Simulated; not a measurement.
# LuF3 (P-3m1): zero-pressure volume and bulk modulus with BLYP + D3(BJ)

The task here is to estimate one member of a computed series from the others.

Method: DFT BLYP + D3(BJ), scalar-relativistic, plane waves, PAW.

1 further run of the same task is left out (set aside as unsound or not needed).

## The starting structure

The structure is trigonal, space group P-3m1 (No. 164). Conventional cell: a = 3.806 Å, b = 3.806 Å, c = 4.229 Å, α = 90.00°, β = 90.00°, γ = 120.00°. F (site symmetry 3m) is surrounded by 3 Lu at 2.26 Å. F (site symmetry -3m) has 2 Lu at 2.11 Å as nearest neighbours. Lu (site symmetry -3m) has 8 F at 2.11 to 2.26 Å as nearest neighbours.

Structure file:

```cif
data_structure
_symmetry_space_group_name_H-M 'P 1'
_symmetry_Int_Tables_number 1
_cell_length_a 3.8062
_cell_length_b 3.8062
_cell_length_c 4.2287
_cell_angle_alpha 90.000
_cell_angle_beta 90.000
_cell_angle_gamma 120.000
_cell_volume 53.05
loop_
_atom_site_label
_atom_site_type_symbol
_atom_site_fract_x
_atom_site_fract_y
_atom_site_fract_z
_atom_site_occupancy
F1 F 0.33333 0.66667 0.62706 1
F2 F 0.66667 0.33333 0.37294 1
F3 F 0.00000 0.00000 0.00000 1
Lu1 Lu 0.00000 0.00000 0.50000 1
```

An earlier run on this cell at PBE gave 7.85 GPa at 13.263 Å³/atom (8×8×6 mesh), gap on the mesh 6.85 eV. The cell is compressed at this level.

The first run:

input.yaml

```yaml
crystal:
  lattice:
    - [3.8061502721, 0.0, 0.0]
    - [-1.903075136, 3.2962228263, 0.0]
    - [0.0, 0.0, 4.2287375103]
  atoms:
    - { symbol: F, position: [0.3333333333, 0.6666666667, 0.6270647787] }
    - { symbol: F, position: [0.6666666667, 0.3333333333, 0.3729352213] }
    - { symbol: F, position: [0.0, 0.0, 0.0] }
    - { symbol: Lu, position: [0.0, 0.0, 0.5] }
basis:
  ecutwfc: 420
  ecutrho_ratio: 4
kpoints:
  mp_grid: { grid: [8, 8, 6] }
hamiltonian:
  xc: blyp
  dispersion: d3bj
scf:
  occupations: { method: gaussian, width: 0.05 }
output:
  forces: true
  stress: true
  eigenvalues: true
relax:
  f_tol: 0.02
  max_steps: 40
  cell: { stress_tol: 0.2, fix: [volume] }
```

On the command line:

```
dft run input.yaml --threads 4 --pin off --max-ram 6144MiB --backend cpu --events-out ev --progress --plain --runs-dir out
```

Among the steps run: At the given cell; Stepping to 13.860 Å³/atom; Stepping to 14.177 Å³/atom; Volume × 0.98 of the new zero; Volume × 1.02 of the new zero; Volume × 0.96 of the new zero; Volume × 1.04 of the new zero.

One table of the session follows, with a row left open; its other results are not shown here.

It belongs to the step «Energy and pressure against volume». 

```
volume (Å³/atom)  energy (meV/atom)  pressure (GPa)
          13.610               6.84            3.93
          13.893               1.70            1.92
          14.177               0.00            0.02
          14.461                  ?               ?
          14.744               5.37           -3.05
```

Estimate the missing values for volume (Å³/atom) = 14.461.

Worked estimate for «energy (meV/atom)». A straight line through the neighbours (14.177, 0.00) and (14.744, 5.37) gives 0.00 + (5.37 − 0.00) × (14.461 − 14.177) / (14.744 − 14.177) = 2.69; a parabola fitted to 3 rows on both sides gives 1.23.

As computed: energy (meV/atom): 1.28; pressure (GPa): -1.56. In «energy (meV/atom)» the line misses by +1.41 and the parabola by -0.05.

Timing: 8 of the runs behind this (inputs of 4 atoms) took 4.6 to 6.3 s of wall time each (median 6 s), on 4 threads of Arm Neoverse V1. Of these: PBE fixed-volume relaxation, 5.9 s. The hosts were shared with other jobs. The program was a development build.
